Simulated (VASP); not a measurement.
SiO2, 9 atoms in the cell. Symmetry: R32, No. 155, trigonal system. The conventional cell has a = 7.951 Å, b = 7.951 Å, c = 7.850 Å, α = 90.00°, β = 90.00°, γ = 120.00°. Around Si (site symmetry 2) lie 4 O at 1.61 to 1.62 Å. O (site symmetry 2) is surrounded by 2 Si at 1.61 Å. O (site symmetry 2) has 2 Si at 1.62 Å as nearest neighbours. The cell comes from a database or a generator and needn't be the stable form of this composition.

| Property | Result |
| --- | --- |
| Program | VASP 6.6.1 |
| Task | dielectric tensor |
| Functional | LDA |
| Potentials or basis | VASP PAW LDA potentials, release 64 (Si, O) |
| Cutoff | 520 eV |
| k mesh | 6 × 6 × 6 |
| Occupations | gaussian, width 0.02 eV |
| Spin | no spin polarisation |
| Ladder | free |
| Further INCAR settings | ALGO = Normal; EDIFF = 1e-08 |

Potentials or basis: VASP PAW LDA potentials, release 64 (Si, O).

Run with:

```console
$ cat potpaw_LDA.64/Si/POTCAR potpaw_LDA.64/O/POTCAR > POTCAR
$ mpirun -np 4 vasp_std > vasp.out
```

Hardware: 4 MPI ranks on Intel(R) Xeon(R) Platinum 8259CL CPU @ 2.50GHz (Skylake/Cascade Lake), with other jobs on the host.

Q: Estimate the wall time of this run.

A: It took 12 min on 4 MPI ranks on Intel(R) Xeon(R) Platinum 8259CL CPU @ 2.50GHz (Skylake/Cascade Lake) (shared host), peak memory 0.93 GiB a rank. Counts: scf iterations 128, k points 32.
